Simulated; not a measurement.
A plane-wave DFT run (scalar-relativistic PAW potentials unless the input names others): input and command.

```yaml
crystal:
  lattice:
    - [3.5666854859, 0.0, 0.0]
    - [0.0, 3.5666854859, 0.0]
    - [0.0, 0.0, 5.2032013002]
  atoms:
    - { symbol: Zr, position: [0.0, 0.0, 0.0] }
    - { symbol: Zr, position: [0.5, 0.5, 0.5] }
    - { symbol: O, position: [0.0, 0.5, 0.2981472579] }
    - { symbol: O, position: [0.0, 0.5, 0.7981472579] }
    - { symbol: O, position: [0.5, 0.0, 0.7018527421] }
    - { symbol: O, position: [0.5, 0.0, 0.2018527421] }
basis:
  ecutwfc: 420
kpoints:
  mp_grid: { grid: [6, 6, 4] }
hamiltonian:
  xc: pbe
scf:
  occupations: { method: gaussian, width: 0.02 }
  max_iter: 3
output:
  forces: true
  eigenvalues: true
  stress: true
```

```bash
dft run input.yaml --threads 1 --pin off --max-ram 2560MiB --backend cpu --events-out ev --progress --plain --runs-dir out
```

Abridged log:
```
Basis set: ecut = 420 eV, 1277 PW (Γ), exchange–correlation on 48×48×72 points (8 copies of the dense FFT grid, shifted against one another)
Bands: 30, of which v1, the nominal top of the filled ones, is band 24 counted from 1 (23 counted from 0)
Symmetry: 16 space group operations
k-points: 30 of 144
SCF iter   1: F=—  HF=-10647.765986 eV  |F-HF|=—  |Δ(HF+E_count)|=         —  Δρ=3.29e-3  dr2=1.58e-3  ethr=1.77e-3  ⟨swp⟩=4.0  Hψ=8158  notcnv=0
SCF iter   2: F=—  HF=-10647.766321 eV  |F-HF|=—  |Δ(HF+E_count)|=   3.35e-4  Δρ=1.70e-3  dr2=4.35e-4  ethr=3.28e-6  ⟨swp⟩=2.4  Hψ=4085  notcnv=0
SCF iter   3: F=—  HF=-10647.766599 eV  |F-HF|=—  |Δ(HF+E_count)|=   2.77e-4  Δρ=3.76e-4  dr2=6.13e-5  ethr=9.06e-7  ⟨swp⟩=2.2  Hψ=4413  notcnv=0
```

Task: Find the fault.

Result: The fault is too few SCF iterations (scf.max_iter: not typed → 3, the first being the value of the sound run). Setting it back cures it. The log, from which this was withheld above, says: «Error: did not converge after 3 iterations: dr2 = 6.13e-5 (threshold 1.00e-7), under the density mixer `msr1`, which `scf.mixing.algorithm: auto` chose by the deck's other keys (type `scf.mixing.algorithm: msr1` to keep it); raise `scf.max_iter`, which need not help a stalled SCF, or adjust the mixing (`scf.mixing`) or, under a smearing, its width (`scf.occupations.width` …» The run stopped without converging. A reference run on usual settings, whose relaxation ended at this geometry, converged, and the end of its own relaxation has pressure 8.73 GPa, largest force 0.000 eV/Å, gap on the mesh 4.13 eV (its cell was held, or driven to that pressure on purpose).

It took 1.3 s on 1 thread of Intel(R) Xeon(R) 6975P-C (Granite Rapids) (shared host), peak memory 0.37 GiB.